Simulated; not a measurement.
## CdO2 under changes of volume

One of the cells (14.470 Å³/atom); the others are scaled copies at fixed shape and fractional positions:

```xyz
3
Lattice="3.4762 0.0000 0.0000 -1.7381 3.0105 0.0000 0.0000 0.0000 4.1481" Properties=species:S:1:pos:R:3 pbc="T T T"
Cd    0.0000    0.0000    0.0000
O     0.0000    2.0070    1.0130
O     1.7381    1.0035    3.1350
```

The cell comes from a database or a generator and needn't be the stable form of this composition.

| Quantity | Value |
| --- | --- |
| Program | unnamed code |
| Functional | PBEsol |
| Potentials or basis | all-electron LAPW, scalar-relativistic |
| Cutoff | 311 eV (chosen from the basis error) |
| Basis error allowed | 0.002 eV/atom |
| k mesh | 9 × 9 × 7 |
| Occupations | fermi-dirac, width 0.05 eV |
| Spin | no spin polarisation |

```tsv
volume (Å³/atom)	energy over the lowest point (meV/atom)	pressure (GPa)	largest force (eV/Å)
13.602	0.00	-6.1	0.018
13.891	12.73	-7.8	0.100
14.181	28.35	-9.3	0.209
14.470	46.49	-10.5	0.310
14.760	66.80	-11.7	0.403
15.049	?	?	?
15.338	112.82	-13.4	0.568
```

Q: What does the run at 15.049 Å³/atom give?

A: Energy over the lowest point 88.99 meV/atom; pressure -12.6 GPa; largest force 0.489 eV/Å.

Worked out: A Birch-Murnaghan fit of order 3 (a polynomial in V^(-2/3)) to the other rows has no minimum within the range. It gives 88.99 meV/atom at 15.049 Å³/atom, against the run's 88.99, and -dE/dV = -12.8 GPa, against -12.6.

Energies are extrapolated to zero smearing.

Cost: 7 timed runs behind this (PBEsol single point; inputs of 3 atoms) took 9.7 to 13 s of wall time each (median 10 s), on 2 threads of Intel Xeon Platinum 8488C (Sapphire Rapids). Launch command: `dft run input.yaml --threads 2 --pin off --max-ram 6144MiB --backend cpu --events-out ev --progress --plain --runs-dir out`. The hosts were shared with other jobs. The program was a development build.
